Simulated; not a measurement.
Runs of the program on BiO. It takes space group R3m (No. 160, trigonal). The conventional cell has a = 4.000 Å, b = 4.000 Å, c = 9.367 Å, α = 90.00°, β = 90.00°, γ = 120.00°. Bi (site symmetry 3m) has 4 O at 2.41 to 2.44 Å as nearest neighbours. Around O (site symmetry 3m) lie 4 Bi at 2.41 to 2.44 Å. The cell comes from a database or a generator and needn't be the stable form of this composition.

```csv
task,potentials or basis,k mesh,cutoff (eV),smearing,basis error allowed,mesh quality,gap on the mesh (eV),pressure (GPa),largest force (eV/Å)
density of states,all-electron PAW datasets made for the crystal,8 × 8 × 8,280,fermi-dirac 0.05 eV,-,not flagged,none,-2.9,0.03
single point,"all-electron LAPW, scalar-relativistic",5 × 5 × 5,295,fermi-dirac 0.03 eV,0.001 eV/atom,coarse,none,(b),(a)
phonons,"all-electron LAPW, scalar-relativistic",8 × 8 × 8,316,fermi-dirac 0.05 eV,0.001 eV/atom,not flagged,none,-,0.03
elastic constants,"all-electron LAPW, scalar-relativistic",6 × 6 × 6,316,fermi-dirac 0.05 eV,0.001 eV/atom,coarse,none,-2.8,0.07
```

Alike in all rows: level PBEsol; no spin polarisation; cell as given.

**Question.** Fill in the values left out.

**Answer.** (a) 0.04; (b) -3.0.

Caveats: some runs use coarse meshes; spin-orbit coupling is left out, which moves the levels of the heavy elements; an odd number of electrons without spin polarisation forces a metal; a magnetic or distorted state may lie lower; the k mesh is thin for a metal, which can move the energy by tens of meV per atom (some runs); a metal's response needs a denser mesh (some runs); the program warned that the printed levels may be off, so bands, gaps and densities of states are rough (some runs); elastic constants of metals need much finer meshes, so these are rough (some runs).

A k mesh can miss the band edges, and the runs leave out spin-orbit coupling on Bi.

A gap of «none» marks a metal or a gap under the smearing width.

The runs don't all hold the same shells in valence.

Cost: 4 timed runs behind this needed 15 s to 5.5 min of wall time each, on one thread of Arm Neoverse V1. Among them: PBEsol single point (2 atoms), 15 s; PBEsol elastic-constant run (2 atoms), 4 min; PBEsol phonon run, 5.5 min. Launch command: `dft run input.yaml --threads 1 --pin off --max-ram 3072MiB --backend cpu --events-out ev --progress --plain --runs-dir out`. Each time covers all that its run computed. The hosts were shared, and the program was a development build.
